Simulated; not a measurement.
# CsH (Fm-3m): a single-point run

Aim: a sound single-point run of CsH (Fm-3m). The structure is shown as the input types it.

Program: an electronic-structure code. Level of theory: DFT PBE, scalar-relativistic, plane waves, PAW. These are calculated values, not measurements.

1 further run of the same task is left out (it didn't finish).

### Step 1. The system as given

Symmetry: Fm-3m, No. 225, cubic system. The conventional cell has a = 6.435 Å, b = 6.435 Å, c = 6.435 Å, α = 90.00°, β = 90.00°, γ = 90.00°. Around Cs (site symmetry m-3m) lie 6 H at 3.22 Å. H (site symmetry m-3m) is surrounded by 6 Cs at 3.22 Å.

Structure file:

```xyz
2
Lattice="0.0000 3.2176 3.2176 3.2176 0.0000 3.2176 3.2176 3.2176 0.0000" Properties=species:S:1:pos:R:3 pbc="T T T"
Cs    0.0000    0.0000    0.0000
H     3.2176    3.2176    3.2176
```

### Step 2. The calculation

The input, input.yaml:

```yaml
crystal:
  lattice:
    - [0.0, 3.217612347, 3.217612347]
    - [3.217612347, 0.0, 3.217612347]
    - [3.217612347, 3.217612347, 0.0]
  atoms:
    - { symbol: Cs, position: [0.0, 0.0, 0.0] }
    - { symbol: H, position: [0.5, 0.5, 0.5] }
basis:
  ecutwfc: 30
  ecutrho_ratio: 4
kpoints:
  mp_grid: { grid: [10, 10, 10] }
hamiltonian:
  xc: pbe
scf:
  occupations: { method: gaussian, width: 0.05 }
  max_iter: 100
output:
  forces: true
  stress: true
```

Started as:

```
> dft run input.yaml --threads 2 --pin off --max-ram 2662MiB --backend cpu --events-out ev --progress --plain --runs-dir out
```

Q: Will this input give a usable result? If not, why, and what should change?

This run ends as converged, with warnings (cutoff below recommended). Its log warns: «basis.ecutwfc = 30 eV is below the records' recommended 420 eV ...»

Look at the input: basis.ecutwfc is 30. The cutoff lies far under what these potentials need. The potentials' recommended cutoff is 420 eV.

The test: set basis.ecutwfc to 420.

Time and hardware: of two timed runs behind this (inputs of 2 atoms), the shorter took 0.36 s of wall time and the longer 0.86 s, on 2 threads of Arm Neoverse V2. Among them: PBE single point, 0.86 s. The hosts were shared, and the program was a development build.
